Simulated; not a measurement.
# Two self-consistent states of CoPdO2

Aim: solve CoPdO2 (a crystal from a database, its volume scaled a little) from each of its saved states, at one geometry and mesh, and see which is lowest and how they differ.

Program: an electronic-structure code. Level of theory: DFT, PBE, with U_eff = 5.53 eV on Co d, U_eff = 1.43 eV on Pd d, plane waves, PAW. These are calculated values, not measurements.

### Step 1. Geometry

Symmetry: R-3m, No. 166, trigonal system. Conventional cell: a = 2.879 Å, b = 2.879 Å, c = 18.095 Å, α = 90.00°, β = 90.00°, γ = 120.00°. Pd (site symmetry -3m) is surrounded by 2 O at 2.03 Å. Co (site symmetry -3m) is surrounded by 6 O at 1.93 Å. O (site symmetry 3m) has 3 Co at 1.93 Å and 1 Pd at 2.03 Å as nearest neighbours.

The coordinates stand in the input below.

The states: A, no atom with a moment over 0.3 μB (collinear spin); B, Co3 down, Co4 down (collinear spin). Each run reads its own saved solution as saved_state.

### Step 2. Run from state A

input.yaml reads:

```yaml
crystal:
  lattice:
    - [1.43957831, 0.83114016, 6.0315548]
    - [-2.87915661, 1.66228031, 12.06310961]
    - [0.0, -1.66228031, 6.0315548]
  atoms:
    - { symbol: Pd, position: [0.0, 0.0, 0.0], spin: 1.0 }
    - { symbol: Pd, position: [0.0, 0.5, 0.0], spin: -1.0 }
    - { symbol: Co, position: [0.5, 0.25, 0.5], spin: 3.0 }
    - { symbol: Co, position: [0.5, 0.75, 0.5], spin: -3.0 }
    - { symbol: O, position: [0.11215, 0.056075, 0.11215] }
    - { symbol: O, position: [0.11215, 0.556075, 0.11215] }
    - { symbol: O, position: [0.88785, 0.443925, 0.88785] }
    - { symbol: O, position: [0.88785, 0.943925, 0.88785] }
kpoints:
  mp_grid: { grid: [7, 4, 7], shift: [0, 0, 0] }
  band_path:
    path:
      - [0.0, 0.0, 0.0]
      - [0.5, 1.0, 0.5]
      - [0.82067426, 0.35865117, 0.50000015]
      - [0.49999992, -0.35865148, 0.17932581]
      - [0.49999992, -1.6e-07, 1.5e-07]
      - [0.0, 0.0, 0.0]
      - [0.33966275, -0.67932582, 1.5e-07]
      - [0.66033709, -1.5e-07, 0.33966298]
      - [0.49999996, -8.0e-08, 0.50000007]
      - [0.0, 0.0, 0.0]
    npoints: 7
magnetization:
  spin_polarized: true
scf:
  occupations: { method: tetrahedron }
  lower_state_search: "off"
  max_iter: 200
hamiltonian:
  pseudopotentials: { kind: paw }
  xc: pbe
  hubbard:
    projectors: all-electron-ortho-atomic
    sites:
      - { species: Co, l: d, u_eff: 5.53 }
      - { species: Pd, l: d, u_eff: 1.43 }
basis:
  ecutwfc: 420
  fft_grid_basis: typed
output:
  forces: true
  stress: true
  eigenvalues: true
  bader: true
  populations: true
  elf: true
  write_potential: true
  volumetric_format: npy
  dos:
    e_range: [-12, 8]
    de: 0.05
    projected: { site_lists: { Co: [Co], O: [O], Pd: [Pd] } }
  write_density: true
checkpoint:
  read: saved_state
```

On the command line:

```bash
$ dft run input.yaml --threads 1 --pin off --max-ram 2560MiB --backend cpu --events-out ev --progress --plain --runs-dir out
```

The program printed, cut to the lines that bear on the results:

```text
Warning: output.forces, output.stress, relax.cell or npt_langevin: where a Kohn–Sham band that disperses or a degenerate level is filled in part under the method tetrahedron, the forces or the stress that this run publishes need not agree with its energy (scf.occupations.method in the [...]
Warning: crystal.lattice misses the space group found at crystal.symmetry.tolerance 1.0e-5 in a digit that the deck types, which is why this is a warning: making the lattice exact moves one of its numbers by a whole unit of that number's last typed decimal, or more. The operation that it [...]
Warning: checkpoint.read: basis.xc_grid differs: saved 1, current 2 (points along each axis for each point of the dense box; where the key is left out runs that use forces, runs that use the stress, dielectric runs by a finite field, finite-displacement phonons, runs of [...]
Warning: RAYON_NUM_THREADS=1 ignored (pool sized by the plan → 1); use --threads N
Pd: projections on atomic orbitals take those of the free atom [Ar 3d10] 4s2 4p6 4d10, of charge +0.00 (hamiltonian.pseudopotentials.projection_atoms); the dataset's partial waves leave at most 1.0e-5 of an orbital's norm unspanned inside its sphere
Co: projections on atomic orbitals take those of the free atom [Ne] 3s2 3p6 3d7 4s2, of charge +0.00 (hamiltonian.pseudopotentials.projection_atoms); the dataset's partial waves leave at most 1.4e-6 of an orbital's norm unspanned inside its sphere
O: projections on atomic orbitals take those of the free atom [He] 2s2 2p4, of charge +0.00 (hamiltonian.pseudopotentials.projection_atoms); the dataset's partial waves leave at most 1.9e-8 of an orbital's norm unspanned inside its sphere
band count auto-derived: 63 (N_el = 94.0; filled up to band 47; 62 by the electrons, moments and atoms)
[...]
Pseudopotentials: kind: paw
Pseudopotential: Pd, paw, valence charge 18, recommended cutoff 420 eV (normal), Pd.paw
[...]
WARN: the starting moments were not kept: the SCF closed with an absolute magnetisation of 1.2e-4 μB, where they sum to 8 μB in size (4 sites). That is at most 0.1 of that sum. Measured as dr2_m measures the in/out step, that magnetisation stands 5.7e-9 eV from none, at or under the [...]
this state was not tested for a lower state beside it, because cold or Methfessel-Paxton smearing, or corrected tetrahedra, fill the levels in a way that the test cannot read (fill_not_monotonic; see scf.lower_state_search)
SCF converged after 17 iterations
Magnetization: 0.0000 μB (47.0000 up, 47.0000 down)
Absolute magnetization: 0.0002 μB (∫|ρ↑−ρ↓|, with the PAW one-centre terms)
Spin contamination: 0.0000 ħ² per cell (⟨S²⟩ above its minimum at these occupations)
[...]
Free energy (F): -26457.931071 eV
[...]
E sigma→0 (E₀):  -26457.931071 eV
Entropy (-TS):   -0.000196 eV (-0.024 meV/atom)
Fermi energy:    13.489913 eV
[...]
--- Forces (eV/Å), atoms counted from 1 ---
  atom   1  Pd     0.00000133    -0.00000077     0.00000342
  atom   2  Pd    -0.00000132     0.00000076     0.00000355
  atom   3  Co    -0.00000024     0.00000014    -0.00001191
  atom   4  Co     0.00000026    -0.00000015    -0.00001203
  atom   5  O      0.00418229    -0.00241465     0.08315015
  atom   6  O      0.00418467    -0.00241602     0.08314919
  atom   7  O     -0.00418228     0.00241464    -0.08314807
  atom   8  O     -0.00418473     0.00241605    -0.08314657
[...]
--- Stress (GPa, compression-positive) ---
       -2.534115      -0.192081       0.006000
       -0.192081      -2.755911      -0.003464
        0.006000      -0.003464      -7.026712
  P = ⅓ Tr σ = -4.1056 GPa (-41.056 kbar)
--- Band table (eV; the first three rows and the last of 120) ---
[...]
Occupation matrices written to <dir>
--- Löwdin populations: 8 sites ---
  site symbol       q [e]    m [muB]
     0     Pd     17.0836     0.0000
     1     Pd     17.0836    -0.0000
     2     Co     15.8828    -0.0000
     3     Co     15.8828     0.0000
     4      O      6.7986     0.0000
     5      O      6.7986    -0.0000
     6      O      6.7986     0.0000
     7      O      6.7986    -0.0000
  spilling = 0.009284 (of n_electrons = 94.000000)
--- Bader charges: 8 sites ---
  site symbol  charge [e]  shift [e]    m [muB]
     0     Pd      0.4510     0.0009     0.0000
     1     Pd      0.4510     0.0009     0.0000
     2     Co      1.4279     0.0047     0.0000
     3     Co      1.4279     0.0047     0.0000
     4      O     -0.9395     0.0028     0.0000
     5      O     -0.9395     0.0028     0.0000
     6      O     -0.9395     0.0028     0.0000
     7      O     -0.9395     0.0028     0.0000
  estimated error of the sums over rays = 2.8e-4 e
```

Run time: 3.1 min. Hardware: 1 thread of Intel Xeon 6975P-C (Granite Rapids), shared host; peak memory 1.1 GiB.

### Step 3. What state A looks like

States per cell by energy window, from dos.tsv and pdos.tsv (tetrahedra; eV from the Fermi level):

| from | to | total | Co d | O p | Pd d |
| --- | --- | --- | --- | --- | --- |
| -8.0 | -7.0 | 3.90 | 1.27 | 2.18 | 0.27 |
| -7.0 | -6.0 | 3.99 | 1.08 | 2.37 | 0.41 |
| -6.0 | -5.0 | 5.80 | 1.77 | 3.14 | 0.67 |
| -5.0 | -4.0 | 9.89 | 2.78 | 4.35 | 2.50 |
| -4.0 | -3.0 | 10.15 | 4.17 | 2.29 | 3.46 |
| -3.0 | -2.0 | 10.93 | 2.70 | 3.34 | 4.53 |
| -2.0 | -1.0 | 7.88 | 0.70 | 1.73 | 5.21 |
| -1.0 | 0.0 | 1.41 | 0.05 | 0.30 | 0.92 |
| 0.0 | 1.0 | 2.03 | 0.28 | 0.36 | 1.15 |
| 1.0 | 2.0 | 3.48 | 2.16 | 0.86 | 0.11 |
| 2.0 | 3.0 | 4.52 | 2.59 | 1.62 | 0.17 |
| 3.0 | 4.0 | 0.95 | 0.03 | 0.12 | 0.11 |
| 4.0 | 5.0 | 2.34 | 0.09 | 0.29 | 0.21 |

Gathered by element (positive charge: electrons given up): Löwdin charges also hold the electrons that the projection spills.

| element | atoms | Bader charge (e) | Bader volume (Å³) | Löwdin charge (e) |
| --- | --- | --- | --- | --- |
| Pd | 2 | +0.45 | 16.6 | +0.92 |
| Co | 2 | +1.43 | 7.5 | +1.12 |
| O | 4 | -0.94 | 9.6 | -0.80 |

The Löwdin projection spills 0.9 % of the electrons and depends on the orbitals chosen; where it disagrees with Bader's partition, neither is an observable.

Eigenvalues of the corrected shells' occupation matrices:

| atom | shell | spin | eigenvalues |
| --- | --- | --- | --- |
| Pd1 | d | up | 0.63 0.97 0.97 0.99 0.99 |
| Pd1 | d | down | 0.63 0.97 0.97 0.99 0.99 |
| Pd2 | d | up | 0.63 0.97 0.97 0.99 0.99 |
| Pd2 | d | down | 0.63 0.97 0.97 0.99 0.99 |
| Co3 | d | up | 0.34 0.34 0.99 0.99 0.99 |
| Co3 | d | down | 0.34 0.34 0.99 0.99 0.99 |
| Co4 | d | up | 0.34 0.34 0.99 0.99 0.99 |
| Co4 | d | down | 0.34 0.34 0.99 0.99 0.99 |

### Step 4. Run from state B

input.yaml reads:

```yaml
crystal:
  lattice:
    - [1.43957831, 0.83114016, 6.0315548]
    - [-2.87915661, 1.66228031, 12.06310961]
    - [0.0, -1.66228031, 6.0315548]
  atoms:
    - { symbol: Pd, position: [0.0, 0.0, 0.0], spin: 0.0 }
    - { symbol: Pd, position: [0.0, 0.5, 0.0], spin: 0.0 }
    - { symbol: Co, position: [0.5, 0.25, 0.5], spin: -3.0 }
    - { symbol: Co, position: [0.5, 0.75, 0.5], spin: -3.0 }
    - { symbol: O, position: [0.11215, 0.056075, 0.11215], spin: 0.6 }
    - { symbol: O, position: [0.11215, 0.556075, 0.11215], spin: 0.6 }
    - { symbol: O, position: [0.88785, 0.443925, 0.88785], spin: 0.6 }
    - { symbol: O, position: [0.88785, 0.943925, 0.88785], spin: 0.6 }
kpoints:
  mp_grid: { grid: [7, 4, 7], shift: [0, 0, 0] }
magnetization:
  spin_polarized: true
scf:
  occupations: { method: tetrahedron }
  lower_state_search: "off"
  max_iter: 200
hamiltonian:
  pseudopotentials: { kind: paw }
  xc: pbe
  hubbard:
    projectors: all-electron-ortho-atomic
    sites:
      - { species: Co, l: d, u_eff: 5.53 }
      - { species: Pd, l: d, u_eff: 1.43 }
basis:
  ecutwfc: 420
  fft_grid_basis: typed
output:
  forces: true
  stress: true
  eigenvalues: true
  bader: true
  populations: true
  elf: true
  write_potential: true
  volumetric_format: npy
  dos:
    e_range: [-12, 8]
    de: 0.05
    projected: { site_lists: { Co: [Co], O: [O], Pd: [Pd] } }
  write_density: true
checkpoint:
  read: saved_state
```

On the command line:

```bash
$ dft run input.yaml --threads 1 --pin off --max-ram 2560MiB --backend cpu --events-out ev --progress --plain --runs-dir out
```

The program printed, cut to the lines that bear on the results:

```text
Warning: output.forces, output.stress, relax.cell or npt_langevin: where a Kohn–Sham band that disperses or a degenerate level is filled in part under the method tetrahedron, the forces or the stress that this run publishes need not agree with its energy (scf.occupations.method in the [...]
Warning: crystal.lattice misses the space group found at crystal.symmetry.tolerance 1.0e-5 in a digit that the deck types, which is why this is a warning: making the lattice exact moves one of its numbers by a whole unit of that number's last typed decimal, or more. The operation that it [...]
Warning: checkpoint.read: basis.xc_grid differs: saved 1, current 2 (points along each axis for each point of the dense box; where the key is left out runs that use forces, runs that use the stress, dielectric runs by a finite field, finite-displacement phonons, runs of [...]
Warning: RAYON_NUM_THREADS=1 ignored (pool sized by the plan → 1); use --threads N
Pd: projections on atomic orbitals take those of the free atom [Ar 3d10] 4s2 4p6 4d10, of charge +0.00 (hamiltonian.pseudopotentials.projection_atoms); the dataset's partial waves leave at most 1.0e-5 of an orbital's norm unspanned inside its sphere
[...]
  atom   4  Co     0.00000000     0.00000000     0.00000000
  atom   5  O      0.00505730    -0.00291983    -1.89251058
  atom   6  O      0.00505730    -0.00291983    -1.89251058
  atom   7  O     -0.00505730     0.00291983     1.89251058
  atom   8  O     -0.00505730     0.00291983     1.89251058
[...]
--- Stress (GPa, compression-positive) ---
       17.652276      -0.445055      -0.215586
       -0.445055      17.138371       0.124469
       -0.215589       0.124470       5.929103
  P = ⅓ Tr σ = 13.5733 GPa (135.733 kbar)
--- Band table (eV; the first three rows and the last of 120) ---
[...]
Occupation matrices written to <dir>
--- Löwdin populations: 8 sites ---
  site symbol       q [e]    m [muB]
     0     Pd     17.0688     0.0171
     1     Pd     17.0688     0.0171
     2     Co     15.7279    -2.2678
     3     Co     15.7279    -2.2678
     4      O      6.8747     0.0996
     5      O      6.8747     0.0996
     6      O      6.8747     0.0996
     7      O      6.8747     0.0996
  spilling = 0.009658 (of n_electrons = 94.000000)
--- Bader charges: 8 sites ---
  site symbol  charge [e]  shift [e]    m [muB]
     0     Pd      0.4569     0.0006     0.0131
     1     Pd      0.4569     0.0006     0.0131
     2     Co      1.4775     0.0037    -2.2775
     3     Co      1.4775     0.0037    -2.2775
     4      O     -0.9672     0.0021     0.0979
     5      O     -0.9672     0.0021     0.0979
     6      O     -0.9672     0.0021     0.0979
     7      O     -0.9672     0.0021     0.0979
  estimated error of the sums over rays = 3.8e-4 e
```

Wall time 1.7 min (1 thread of Intel Xeon 6975P-C (Granite Rapids), shared host); peak memory 1 GiB.

### Step 5. What state B looks like

Counts of states in windows (eV from the Fermi level; tetrahedra), total and projected:

| from | to | total | up | down | Co d | O p | Pd d |
| --- | --- | --- | --- | --- | --- | --- | --- |
| -8.0 | -7.0 | 4.14 | 1.11 | 3.03 | 1.83 | 1.94 | 0.23 |
| -7.0 | -6.0 | 6.16 | 2.56 | 3.60 | 2.39 | 3.03 | 0.53 |
| -6.0 | -5.0 | 4.71 | 2.12 | 2.59 | 1.85 | 2.19 | 0.48 |
| -5.0 | -4.0 | 8.29 | 4.48 | 3.80 | 2.06 | 3.46 | 2.48 |
| -4.0 | -3.0 | 8.13 | 3.54 | 4.60 | 1.52 | 2.98 | 3.38 |
| -3.0 | -2.0 | 10.71 | 5.78 | 4.94 | 2.63 | 2.77 | 5.00 |
| -2.0 | -1.0 | 7.87 | 4.58 | 3.28 | 0.97 | 2.00 | 4.63 |
| -1.0 | 0.0 | 3.17 | 0.74 | 2.43 | 0.50 | 1.25 | 1.20 |
| 0.0 | 1.0 | 3.50 | 1.03 | 2.47 | 0.53 | 1.59 | 1.12 |
| 1.0 | 2.0 | 0.57 | 0.05 | 0.52 | 0.03 | 0.22 | 0.27 |
| 2.0 | 3.0 | 2.01 | 2.01 | 0.00 | 1.77 | 0.10 | 0.02 |
| 3.0 | 4.0 | 3.35 | 2.85 | 0.50 | 1.72 | 0.47 | 0.16 |
| 4.0 | 5.0 | 3.81 | 2.66 | 1.15 | 1.37 | 0.65 | 0.19 |

By element, from the tables in the log (a charge is positive for electrons lost): Löwdin charges also hold the electrons that the projection spills.

| element | atoms | Bader charge (e) | Bader volume (Å³) | Löwdin charge (e) | Bader moment, size (μB) |
| --- | --- | --- | --- | --- | --- |
| Pd | 2 | +0.46 | 16.5 | +0.93 | 0.01 |
| Co | 2 | +1.48 | 7.4 | +1.27 | 2.28 |
| O | 4 | -0.97 | 9.7 | -0.88 | 0.10 |

The Löwdin projection spills 1.0 % of the electrons and depends on the orbitals chosen; where it disagrees with Bader's partition, neither is an observable.

Occupation eigenvalues of the Hubbard shells:

| atom | shell | spin | eigenvalues |
| --- | --- | --- | --- |
| Pd1 | d | up | 0.62 0.97 0.97 0.99 1.00 |
| Pd1 | d | down | 0.69 0.94 0.95 0.97 0.98 |
| Pd2 | d | up | 0.62 0.97 0.97 0.99 1.00 |
| Pd2 | d | down | 0.69 0.94 0.95 0.97 0.98 |
| Co3 | d | up | 0.06 0.20 0.21 0.99 0.99 |
| Co3 | d | down | 0.85 0.90 0.99 0.99 0.99 |
| Co4 | d | up | 0.06 0.20 0.21 0.99 0.99 |
| Co4 | d | down | 0.85 0.90 0.99 0.99 0.99 |

The main site moments: Co3 down, Co4 down.

### Step 6. Comparison

| state | free energy (meV/atom) | largest site moment (μB) | size of the net moment (μB/cell) | gap (eV) | pressure (GPa) | largest force (eV/Å) | SCF cycles |
| --- | --- | --- | --- | --- | --- | --- | --- |
| A | 0.0 | 0.00 | 0.00 | metal | -4.1 | 0.08 | 17 |
| B | 96.4 | 2.13 | 4.14 | metal | 13.6 | 1.89 | 13 |

State A lies lowest, 96.4 meV per atom under state B. The atoms are far from rest (forces to 1.9 eV/Å), so order and character hold for this geometry alone. At the same volume their pressures differ by 17.7 GPa, the state with the larger moments having the higher pressure, so it wants the larger volume. Every run converged, so convergence alone does not show that a state is the lowest.

Caveats: empty levels are not fully converged; the k mesh is coarse for a cell without a gap; forces and stress under tetrahedra may miss the slope of the energy.
